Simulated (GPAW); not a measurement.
Crystal: SnSeS.

```
Sn Se S
1.0
     3.76020    0.00000    0.00000
    -1.88010    3.25643    0.00000
     0.00000    0.00000    6.36403
Sn Se S
1 1 1
Direct
  0.33333 0.66667 0.00765
  0.00000 0.00000 0.75771
  0.66667 0.33333 0.23464
```

The cell comes from a database or a generator and needn't be the stable form of this composition.

Base run:

```yaml
Program: GPAW 26.7.0
Functional: PBEsol
Potentials_or_basis: PAW data sets generated in the run's folder for this functional
Cutoff: 600 eV
Basis: pw
k_mesh: 8 × 8 × 4
Occupations: fermi-dirac, width 0.05 eV
Spin: no spin polarisation
```

Its results: band gap on the k mesh 0.94 eV, indirect (least direct gap 1.32 eV); pressure -0.9 GPa; largest force 0.027 eV/Å.

The run is repeated on the same cell with these changes: k mesh from 8 × 8 × 4 to 7 × 7 × 4. What comes out?

Band gap on the k mesh 0.99 eV, indirect (least direct gap 1.32 eV); pressure -0.9 GPa; largest force 0.025 eV/Å.

Caveats: spin-orbit coupling is left out, which moves the levels of the heavy elements; this functional lacks dispersion, which binds the layers, so the pressure and a relaxed spacing across them are unreliable.

A k mesh can miss the band edges.

Not every run made on this cell is shown here.

Wall times with 3 atoms in the input: PBEsol single point, 51 s; PBEsol band structure, 2.4 min. They ran on one thread of Arm Neoverse V1. Each time covers all that its run computed. The hosts were shared with other jobs.
